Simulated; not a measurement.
## Relaxation of CaGe2

Method: DFT PBEsol, scalar-relativistic, plane waves, PAW. Settings: 420 eV cutoff, 12×12×10 k-mesh, Gaussian smearing of 0.10 eV, no spin polarisation.

What was changed: uniaxial strain along c, with a, b and atoms relaxed: -3.0 %.

Input:

```yaml
crystal:
  lattice:
    - [4.0352615274, 0.0, 0.0]
    - [-2.0176307637, 3.4946389936, 0.0]
    - [0.0, 0.0, 4.7096805922]
  atoms:
    - { symbol: Ca, position: [0.0, 0.0, 0.0] }
    - { symbol: Ge, position: [0.6666666675, 0.3333333325, 0.6065899953] }
    - { symbol: Ge, position: [0.3333333325, 0.6666666675, 0.3934100047] }
basis:
  ecutwfc: 420
kpoints:
  mp_grid: { grid: [12, 12, 10] }
hamiltonian:
  xc: pbesol
scf:
  occupations: { method: gaussian, width: 0.1 }
output:
  forces: true
  stress: true
  eigenvalues: true
relax:
  adjacent_minimum: "off"
  f_tol: 0.008
  max_steps: 40
  cell: { stress_tol: 0.015, fix: [c, angles] }
```

F is the free energy. Steps run on the plane waves of an earlier cell, but the last one, and at times one on the way, on a freshly chosen basis, so a repeated geometry can differ a little in energy. The held parts of the cell keep their stress, so P needn't end at zero.

Steps:

| step | F − F(1) (eV) | largest force component (eV/Å) | V (Å³/atom) | P (GPa) |
| --- | --- | --- | --- | --- |
| 1 | 0.0000 | 0.023 | 22.138 | 0.45 |
| 2 | -0.0001 | 0.018 | 22.074 | 0.61 |
| 3 | -0.0001 | 0.000 | 22.099 | 0.55 |
| 4 | -0.0001 | 0.000 | 22.099 | 0.55 |

Relaxed structure:

```yaml
crystal:
  lattice:
    - [4.03163, 0.00000, 0.00000]
    - [-2.01582, 3.49150, 0.00000]
    - [0.00000, 0.00000, 4.70968]
  atoms:
    - { symbol: Ca, position: [0.00000, 0.00000, 0.00000] }
    - { symbol: Ge, position: [0.66667, 0.33333, 0.60707] }
    - { symbol: Ge, position: [0.33333, 0.66667, 0.39293] }
```

It takes space group P-3m1 (No. 164, trigonal). Conventional cell: a = 4.032 Å, b = 4.032 Å, c = 4.710 Å, α = 90.00°, β = 90.00°, γ = 120.00°. Ca (site symmetry -3m) has 6 Ge at 2.97 Å as nearest neighbours. Ge (site symmetry 3m) is surrounded by 3 Ge at 2.54 Å.

The run converged. The run took about 100 core-seconds.